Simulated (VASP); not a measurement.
A run of VASP 6.6.1 is set up as follows.

INCAR

```
PREC     = Accurate       # precision mode
ENCUT    = 520            # plane-wave cutoff, eV
EDIFF    = 1E-7           # SCF threshold, eV
ISMEAR   = 0              # smearing method
SIGMA    = 0.05           # smearing width, eV
LREAL    = F              # projectors in reciprocal space
LASPH    = T              # aspherical terms in the spheres
NELM     = 60             # most SCF steps
ALGO     = Normal         # electronic algorithm
ISIF     = 2              # what is computed and relaxed
LWAVE    = F              # write WAVECAR
LCHARG   = F              # write CHGCAR
LDIPOL   = T            
IDIPOL   = 3            
DIPOL    = 0.5 0.5 0.500
GGA      = PE             # functional
IVDW     = 12             # dispersion correction
IBRION   = 2              # ionic algorithm
NSW      = 100            # ionic steps
EDIFFG   = -0.003         # ionic threshold
```

The input KPOINTS:

```
Automatic mesh
0
Gamma
  12 12 1
```

Contents of POSCAR:

```
WS2
1.0
    3.1800000000      0.0000000000      0.0000000000
   -1.5900000000      2.7539607840      0.0000000000
    0.0000000000      0.0000000000     39.8750000000
S W
8 4
Direct
    0.3333333333      0.6666666666      0.2257053292
    0.3333333333      0.6666666666      0.3040752351
    0.6666666667      0.3333333334      0.3824451411
    0.6666666667      0.3333333334      0.4608150470
    0.3333333333      0.6666666666      0.5391849530
    0.3333333333      0.6666666666      0.6175548589
    0.6666666667      0.3333333334      0.6959247649
    0.6666666667      0.3333333334      0.7742946708
    0.6666666667      0.3333333334      0.2648902821
    0.3333333333      0.6666666666      0.4216300940
    0.6666666667      0.3333333334      0.5783699060
    0.3333333333      0.6666666666      0.7351097179
```

Potentials or basis: VASP PAW PBE potentials, release 64 (S, W_sv).

Run with:

```bash
$ cat potpaw_PBE.64/S/POTCAR potpaw_PBE.64/W_sv/POTCAR > POTCAR
$ mpirun -np 1 vasp_std > vasp.out
```

Task: Predict the band gap on the k mesh.

Result: 1.05 eV, indirect (least direct gap 1.75 eV).

Task: Estimate the dispersion energy per atom.

Result: -0.396 eV.

Forces in eV/Å, atoms in the order of the input:
```
S    0.000  0.000  0.003
S    0.000  0.000  0.002
S    0.000  0.000  0.003
S    0.000  0.000  0.002
S    0.000  0.000 -0.002
S    0.000  0.000 -0.003
S    0.000  0.000 -0.002
S    0.000  0.000 -0.003
W    0.000  0.000 -0.002
W    0.000  0.000  0.002
W    0.000  0.000 -0.002
W    0.000  0.000  0.002
```

Caveat: spin-orbit coupling is left out, which moves the levels of the heavy elements. A hybrid or GW would open this gap; PBE tends to underestimate it.

The PBE+D3(BJ) relaxation behind this (12 atoms in its input) took 3.1 h (wall time) on one MPI rank of Intel Xeon Platinum 8488C (Sapphire Rapids). The host was shared with other jobs, which can slow a run.
